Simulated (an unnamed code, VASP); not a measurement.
## Na (monovacancy in Na): VASP beside the unnamed code

Wanted: the spread between two codes on one cell, functional and k mesh. The unnamed-code run is a path of several images between two structures; VASP solves one of them, and the two are compared there.

Main program and level: unnamed code; plane waves, with VASP 6.6.1 beside it; PBE.

## (1) Starting point

The cell holds 53 atoms: 53 Na. Cell: a = 12.569 Å, b = 12.569 Å, c = 12.569 Å, α = 90.0°, β = 90.0°, γ = 90.0°. It derives from Na (Na (Im-3m)). Nearest the centre at fractional (0.500, 0.500, 0.500): Na27 at 2.86 Å, Na50 at 3.31 Å, Na34 at 3.31 Å, Na46 at 3.31 Å, Na52 at 3.42 Å, Na32 at 3.48 Å, Na44 at 3.48 Å, Na28 at 3.48 Å.

## (2) the unnamed code: path of images, PBE

The unnamed code runs on its default PAW (the set named soft_2) files.

With cell and atoms fixed, the geometry can't cause a difference; cores, projectors, grids and the points listed under the comparison can.

Input file input.yaml:

```yaml
crystal:
  lattice:
    - [12.56896358, 0.0, 0.0]
    - [0.0, 12.56896358, 0.0]
    - [0.0, 0.0, 12.56896358]
  atoms:
    - { symbol: Na, position: [0.0, 0.0, 0.0] }
    - { symbol: Na, position: [0.166666667, 0.166666667, 0.166666667] }
    - { symbol: Na, position: [0.0, 0.0, 0.333333333] }
    - { symbol: Na, position: [0.166666667, 0.166666667, 0.5] }
    - { symbol: Na, position: [0.0, 0.0, 0.666666667] }
    - { symbol: Na, position: [0.166666667, 0.166666667, 0.833333333] }
    - { symbol: Na, position: [0.0, 0.333333333, 0.0] }
    - { symbol: Na, position: [0.166666667, 0.5, 0.166666667] }
    - { symbol: Na, position: [0.0, 0.333333333, 0.333333333] }
    - { symbol: Na, position: [0.166666667, 0.5, 0.5] }
    - { symbol: Na, position: [0.0, 0.333333333, 0.666666667] }
    - { symbol: Na, position: [0.166666667, 0.5, 0.833333333] }
    - { symbol: Na, position: [0.0, 0.666666667, 0.0] }
    - { symbol: Na, position: [0.166666667, 0.833333333, 0.166666667] }
    - { symbol: Na, position: [0.0, 0.666666667, 0.333333333] }
    - { symbol: Na, position: [0.166666667, 0.833333333, 0.5] }
    - { symbol: Na, position: [0.0, 0.666666667, 0.666666667] }
    - { symbol: Na, position: [0.166666667, 0.833333333, 0.833333333] }
    - { symbol: Na, position: [0.333333333, 0.0, 0.0] }
    - { symbol: Na, position: [0.5, 0.166666667, 0.166666667] }
    - { symbol: Na, position: [0.333333333, 0.0, 0.333333333] }
    - { symbol: Na, position: [0.5, 0.166666667, 0.5] }
    - { symbol: Na, position: [0.333333333, 0.0, 0.666666667] }
    - { symbol: Na, position: [0.5, 0.166666667, 0.833333333] }
    - { symbol: Na, position: [0.333333333, 0.333333333, 0.0] }
    - { symbol: Na, position: [0.5, 0.5, 0.166666667] }
    - { symbol: Na, position: [0.333333333, 0.333333333, 0.333333333] }
    - { symbol: Na, position: [0.333333333, 0.333333333, 0.666666667] }
    - { symbol: Na, position: [0.5, 0.5, 0.833333333] }
    - { symbol: Na, position: [0.333333333, 0.666666667, 0.0] }
    - { symbol: Na, position: [0.5, 0.833333333, 0.166666667] }
    - { symbol: Na, position: [0.333333333, 0.666666667, 0.333333333] }
    - { symbol: Na, position: [0.5, 0.833333333, 0.5] }
    - { symbol: Na, position: [0.333333333, 0.666666667, 0.666666667] }
    - { symbol: Na, position: [0.5, 0.833333333, 0.833333333] }
    - { symbol: Na, position: [0.666666667, 0.0, 0.0] }
    - { symbol: Na, position: [0.833333333, 0.166666667, 0.166666667] }
    - { symbol: Na, position: [0.666666667, 0.0, 0.333333333] }
    - { symbol: Na, position: [0.833333333, 0.166666667, 0.5] }
    - { symbol: Na, position: [0.666666667, 0.0, 0.666666667] }
    - { symbol: Na, position: [0.833333333, 0.166666667, 0.833333333] }
    - { symbol: Na, position: [0.666666667, 0.333333333, 0.0] }
    - { symbol: Na, position: [0.833333333, 0.5, 0.166666667] }
    - { symbol: Na, position: [0.666666667, 0.333333333, 0.333333333] }
    - { symbol: Na, position: [0.833333333, 0.5, 0.5] }
    - { symbol: Na, position: [0.666666667, 0.333333333, 0.666666667] }
    - { symbol: Na, position: [0.833333333, 0.5, 0.833333333] }
    - { symbol: Na, position: [0.666666667, 0.666666667, 0.0] }
    - { symbol: Na, position: [0.833333333, 0.833333333, 0.166666667] }
    - { symbol: Na, position: [0.666666667, 0.666666667, 0.333333333] }
    - { symbol: Na, position: [0.833333333, 0.833333333, 0.5] }
    - { symbol: Na, position: [0.666666667, 0.666666667, 0.666666667] }
    - { symbol: Na, position: [0.833333333, 0.833333333, 0.833333333] }
basis:
  ecutwfc: 420
  xc_grid: 2
hamiltonian:
  xc: pbe
kpoints:
  mp_grid: { grid: [2, 2, 2] }
scf:
  occupations: { method: methfessel_paxton, width: 0.1 }
  max_iter: 120
output:
  forces: true
neb:
  images: 3
  f_tol: 0.04
  climbing: true
  initial_path: idpp
  max_iterations: 40
  order_check: false
  final_atoms:
    - { symbol: Na, position: [0.0, 0.0, 0.0] }
    - { symbol: Na, position: [0.166666667, 0.166666667, 0.166666667] }
    - { symbol: Na, position: [0.0, 0.0, 0.333333333] }
    - { symbol: Na, position: [0.166666667, 0.166666667, 0.5] }
    - { symbol: Na, position: [0.0, 0.0, 0.666666667] }
    - { symbol: Na, position: [0.166666667, 0.166666667, 0.833333333] }
    - { symbol: Na, position: [0.0, 0.333333333, 0.0] }
    - { symbol: Na, position: [0.166666667, 0.5, 0.166666667] }
    - { symbol: Na, position: [0.0, 0.333333333, 0.333333333] }
    - { symbol: Na, position: [0.166666667, 0.5, 0.5] }
    - { symbol: Na, position: [0.0, 0.333333333, 0.666666667] }
    - { symbol: Na, position: [0.166666667, 0.5, 0.833333333] }
    - { symbol: Na, position: [0.0, 0.666666667, 0.0] }
    - { symbol: Na, position: [0.166666667, 0.833333333, 0.166666667] }
    - { symbol: Na, position: [0.0, 0.666666667, 0.333333333] }
    - { symbol: Na, position: [0.166666667, 0.833333333, 0.5] }
    - { symbol: Na, position: [0.0, 0.666666667, 0.666666667] }
    - { symbol: Na, position: [0.166666667, 0.833333333, 0.833333333] }
    - { symbol: Na, position: [0.333333333, 0.0, 0.0] }
    - { symbol: Na, position: [0.5, 0.166666667, 0.166666667] }
    - { symbol: Na, position: [0.333333333, 0.0, 0.333333333] }
    - { symbol: Na, position: [0.5, 0.166666667, 0.5] }
    - { symbol: Na, position: [0.333333333, 0.0, 0.666666667] }
    - { symbol: Na, position: [0.5, 0.166666667, 0.833333333] }
    - { symbol: Na, position: [0.333333333, 0.333333333, 0.0] }
    - { symbol: Na, position: [0.5, 0.5, 0.166666667] }
    - { symbol: Na, position: [0.5, 0.5, 0.5] }
    - { symbol: Na, position: [0.333333333, 0.333333333, 0.666666667] }
    - { symbol: Na, position: [0.5, 0.5, 0.833333333] }
    - { symbol: Na, position: [0.333333333, 0.666666667, 0.0] }
    - { symbol: Na, position: [0.5, 0.833333333, 0.166666667] }
    - { symbol: Na, position: [0.333333333, 0.666666667, 0.333333333] }
    - { symbol: Na, position: [0.5, 0.833333333, 0.5] }
    - { symbol: Na, position: [0.333333333, 0.666666667, 0.666666667] }
    - { symbol: Na, position: [0.5, 0.833333333, 0.833333333] }
    - { symbol: Na, position: [0.666666667, 0.0, 0.0] }
    - { symbol: Na, position: [0.833333333, 0.166666667, 0.166666667] }
    - { symbol: Na, position: [0.666666667, 0.0, 0.333333333] }
    - { symbol: Na, position: [0.833333333, 0.166666667, 0.5] }
    - { symbol: Na, position: [0.666666667, 0.0, 0.666666667] }
    - { symbol: Na, position: [0.833333333, 0.166666667, 0.833333333] }
    - { symbol: Na, position: [0.666666667, 0.333333333, 0.0] }
    - { symbol: Na, position: [0.833333333, 0.5, 0.166666667] }
    - { symbol: Na, position: [0.666666667, 0.333333333, 0.333333333] }
    - { symbol: Na, position: [0.833333333, 0.5, 0.5] }
    - { symbol: Na, position: [0.666666667, 0.333333333, 0.666666667] }
    - { symbol: Na, position: [0.833333333, 0.5, 0.833333333] }
    - { symbol: Na, position: [0.666666667, 0.666666667, 0.0] }
    - { symbol: Na, position: [0.833333333, 0.833333333, 0.166666667] }
    - { symbol: Na, position: [0.666666667, 0.666666667, 0.333333333] }
    - { symbol: Na, position: [0.833333333, 0.833333333, 0.5] }
    - { symbol: Na, position: [0.666666667, 0.666666667, 0.666666667] }
    - { symbol: Na, position: [0.833333333, 0.833333333, 0.833333333] }
```

The run is started by

```console
> dft run input.yaml --threads 4 --pin off --max-ram 14131MiB --backend cpu --events-out ev --progress --plain --runs-dir out
```

Numbers of over 12 decimals in the logs are rounded to 6 here.

What it wrote:

```text
Warning: neb: disabling space-group detection — the band's intermediate images generally break the endpoint symmetry, so no spatial operation reduces the k-mesh or symmetrises the density, except that a semilocal band can use its path's symmetry ahead of convergence; time reversal is kept, so that k and −k are solved as one point where they differ and the mesh holds both, and exact exchange and, on two spinor compone [...]
Engine: dft, aarch64-unknown-linux-gnu
Pseudopotentials: kind: paw
Pseudopotential: Na, paw, valence charge 9, recommended cutoff 420 eV (normal), Na.paw
Functional definition: PBE
  parameter kappa = 0.804
  parameter beta = 0.066725
  exchange = pbe_x(kappa = kappa, mu = beta*pi^2/3)
  correlation = pbe_c(beta = beta)
NEB image 0
Crystal: 53 atoms, lattice volume = 1985.630 Å³
Basis set: ecut = 420 eV, 38911 PW (Γ), exchange–correlation on 180×180×180 points (8 copies of the dense FFT grid, shifted against one another)
Bands: 292, of which v1, the nominal top of the filled ones, is band 239 counted from 1 (238 counted from 0)
Symmetry: 1 space group operations
k-points: 8
Non-local potential: Na, projectors of the file, l = 0: 3, l = 1: 2, l = 2: 1
PAW form: soft (Blöchl's): semilocal exchange-correlation on the pseudo side does not see the compensation charge
PAW one-centre angular grid: Na, 110 points (default); XC on 64 Gauss nodes
Initial density: superposition of atomic densities (neutral atoms: chi_scale 0, normalization atom), corrected by the library's trained network
Initial wavefunctions: pseudopotential atomic-orbital guess
Functional: x = pbe(κ = 0.804, μ = 0.219515), c = pbe(β = 0.066725)
SCF iter   1: F=—  HF=-78779.444449 eV  |F-HF|=—  |Δ(HF+E_count)|=         —  Δρ=4.78e-4  dr2=4.27e-2  ethr=1.77e-3  ⟨swp⟩=7.5  Hψ=9657  notcnv=0
preconditioner: auto → Resta (q_TF=auto, 2.151 Å⁻¹)  ε∞=4.8  [insulator: Δε(μ)=0.087 eV  Ē_g=3.120 eV  σ=0.100 eV  W_gap=0.62  n_scr=340 (ndim 8)  ℏωp=6.1 eV  f_vac=0.007  D(μ)=66.33/eV (n_scr^D=484)  ε∞_Penn≈4.8]
SCF iter   2: F=—  HF=-78779.434510 eV  |F-HF|=—  |Δ(HF+E_count)|=   9.94e-3  S|Δr|=    0.00e0  Δρ=2.17e-4  dr2=8.17e-3  ethr=8.96e-6  ⟨swp⟩=2.0  Hψ=3661  notcnv=0  defer=3
SCF iter   3: F=—  HF=-78779.434660 eV  |F-HF|=—  |Δ(HF+E_count)|=   1.50e-4  S|Δr|=    0.00e0  Δρ=1.19e-4  dr2=2.21e-3  ethr=1.71e-6  ⟨swp⟩=2.0  Hψ=2288  notcnv=0  defer=3
SCF iter   4: F=—  HF=-78779.434624 eV  |F-HF|=—  |Δ(HF+E_count)|=   3.61e-5  S|Δr|=    0.00e0  Δρ=4.87e-5  dr2=1.88e-4  ethr=4.63e-7  ⟨swp⟩=2.0  Hψ=2251  notcnv=0  defer=3
SCF iter   5: F=—  HF=-78779.434625 eV  |F-HF|=—  |Δ(HF+E_count)|=   8.47e-7  S|Δr|=    0.00e0  Δρ=1.77e-5  dr2=2.02e-5  ethr=3.94e-8  ⟨swp⟩=2.0  Hψ=2297  notcnv=0  defer=3
SCF iter   6: F=—  HF=-78779.432969 eV  |F-HF|=—  |Δ(HF+E_count)|=   1.66e-3  S|Δr|=    0.00e0  Δρ=1.06e-5  dr2=2.30e-6  ethr=4.24e-9  ⟨swp⟩=2.0  Hψ=3995  notcnv=0  defer=3
SCF iter   7: F=—  HF=-78779.432969 eV  |F-HF|=—  |Δ(HF+E_count)|=   2.65e-7  S|Δr|=    0.00e0  Δρ=2.44e-6  dr2=4.71e-7  ethr=4.82e-10  ⟨swp⟩=2.0  Hψ=3995  notcnv=0  defer=3
SCF iter   8: F=—  HF=-78779.432969 eV  |F-HF|=—  |Δ(HF+E_count)|=   2.24e-7  S|Δr|=    0.00e0  Δρ=1.52e-6  dr2=1.03e-6  ethr=2.10e-11  ⟨swp⟩=4.1  Hψ=6037  notcnv=0
SCF iter   9: F=-78779.432969 eV  HF=-78779.432969 eV  |F-HF|=1.34e-9  |Δ(HF+E_count)|=   5.98e-8  S|Δr|=    0.00e0  Δρ=5.50e-7  dr2=1.11e-8  ethr=2.10e-11  ⟨swp⟩=2.0  Hψ=6473  notcnv=0
SCF 1 converged in 9 iterations: F = -78779.432969 eV  dr2 = 1.11e-8
  greatest PAW one-centre occupation: 0.999 electrons in one spin orbital (limit 2), on the Na atom at site 43 (counted from 0), in its partial waves of l = 0
NSCF: frozen V_eff on 8 k-points
NEB image 4
SCF iter   1: F=—  HF=-78779.444517 eV  |F-HF|=—  |Δ(HF+E_count)|=         —  Δρ=4.78e-4  dr2=4.28e-2  ethr=1.77e-3  ⟨swp⟩=7.4  Hψ=9565  notcnv=0
SCF iter   2: F=—  HF=-78779.434513 eV  |F-HF|=—  |Δ(HF+E_count)|=   1.00e-2  S|Δr|=    0.00e0  Δρ=2.17e-4  dr2=8.14e-3  ethr=8.98e-6  ⟨swp⟩=2.0  Hψ=3834  notcnv=0  defer=3
SCF iter   3: F=—  HF=-78779.434649 eV  |F-HF|=—  |Δ(HF+E_count)|=   1.36e-4  S|Δr|=    0.00e0  Δρ=1.19e-4  dr2=2.21e-3  ethr=1.71e-6  ⟨swp⟩=2.0  Hψ=2288  notcnv=0  defer=3
SCF iter   4: F=—  HF=-78779.434618 eV  |F-HF|=—  |Δ(HF+E_count)|=   3.13e-5  S|Δr|=    0.00e0  Δρ=4.86e-5  dr2=1.88e-4  ethr=4.63e-7  ⟨swp⟩=2.0  Hψ=2251  notcnv=0  defer=3
[...]
k-point 7: bands = [... 235 lower, 1.0795, 1.0827, 1.0924, 1.1013, 1.1014, 1.1082, 1.1083, 1.1852, ... 49 higher]
this run last wrote the band of iteration 7 to <dir>; this run last wrote the band within `neb.f_tol` of iteration 5 to <dir>
--- NEB band (5 images, 7 band iterations, 145 SCF iterations) ---
  forward barrier  = -0.023737 eV
  backward barrier = -0.023737 eV
  lagrangian_above_aufbau_ev (what the smearing adds, to first order; not taken off the barriers): saddle image -0.044044 eV, end points -0.070982 and -0.070982 eV
  climbing image's point = of an order that was not read
  energies are F+E_penalty+E_count in eV, relative to image 0
  image     s (Å)  Δ vs image 0  max|band force component| (eV/Å)
      0    0.0000      0.000000                                 —
      1    1.1896     -0.055455                          6.321e-3
  *   2    2.3791     -0.023737                          2.513e-3
      3    3.5678     -0.055362                          6.381e-3
      4    4.7565     -0.000000                                 —
  climbing-image geometry (image 2):
  cell:  # Å, volume = 1985.6304 Å³
    - [12.56896358, 0.0, 0.0]
    - [0.0, 12.56896358, 0.0]
    - [0.0, 0.0, 12.56896358]
  atoms:
    - { symbol: Na, position: [-0.000518001, -0.000522612, -0.000494641] }
    - { symbol: Na, position: [0.173297, 0.173296, 0.173364] }
    - { symbol: Na, position: [0.00273829, 0.00270717, 0.337435] }
    - { symbol: Na, position: [0.183881, 0.183908, 0.485125] }
    - { symbol: Na, position: [0.00323751, 0.00320543, 0.661841] }
    - { symbol: Na, position: [0.163531, 0.163539, 0.836234] }
    - { symbol: Na, position: [0.00274369, 0.337460, 0.00269062] }
    - { symbol: Na, position: [0.183908, 0.485103, 0.183890] }
    - { symbol: Na, position: [-0.00990736, 0.331333, 0.331296] }
    - { symbol: Na, position: [0.156750, 0.498796, 0.498800] }
    - { symbol: Na, position: [0.00301834, 0.328701, 0.666919] }
    - { symbol: Na, position: [0.166380, 0.504765, 0.830246] }
    - { symbol: Na, position: [0.00325988, 0.661819, 0.00326372] }
    - { symbol: Na, position: [0.163663, 0.836244, 0.163627] }
    - { symbol: Na, position: [0.00305737, 0.666973, 0.328599] }
    - { symbol: Na, position: [0.166379, 0.830252, 0.504716] }
    - { symbol: Na, position: [-0.00297601, 0.669758, 0.669720] }
    - { symbol: Na, position: [0.171494, 0.830022, 0.830093] }
    - { symbol: Na, position: [0.337439, 0.00272005, 0.00270081] }
    - { symbol: Na, position: [0.485061, 0.183956, 0.183907] }
    - { symbol: Na, position: [0.331318, -0.00990229, 0.331295] }
    - { symbol: Na, position: [0.498824, 0.156696, 0.498813] }
    - { symbol: Na, position: [0.328677, 0.0030295, 0.666925] }
    - { symbol: Na, position: [0.504717, 0.166395, 0.830267] }
[...]
- { symbol: Na, position: [0.649450, 0.348248, 0.649381] }
    - { symbol: Na, position: [0.830581, 0.495902, 0.830646] }
    - { symbol: Na, position: [0.669683, 0.669696, -0.00286232] }
    - { symbol: Na, position: [0.830090, 0.830095, 0.171525] }
    - { symbol: Na, position: [0.649466, 0.649468, 0.348193] }
    - { symbol: Na, position: [0.830592, 0.830620, 0.495855] }
    - { symbol: Na, position: [0.660009, 0.659981, 0.660024] }
    - { symbol: Na, position: [0.833844, 0.833835, 0.833859] }
```

It took 32 min on 4 threads of Arm Neoverse V1, shared host; peak memory 13 GiB.

(Part 1 of 2 ends here.)

[Lines on the potential files, build, host, timing and source positions are cut from VASP's logs without a mark.]

[Logs are printed without paths, hosts, clocks, repeated set-up lines and the standing remarks that a program may print on its own settings, such as how far it seeks lower states.]

[Hosts, paths, dates, database ids (printed as entryN), source tags and the programs' standing remarks are cut or masked in the printed files.]

[VASP runs that did not converge can be left out without a line of their own.]
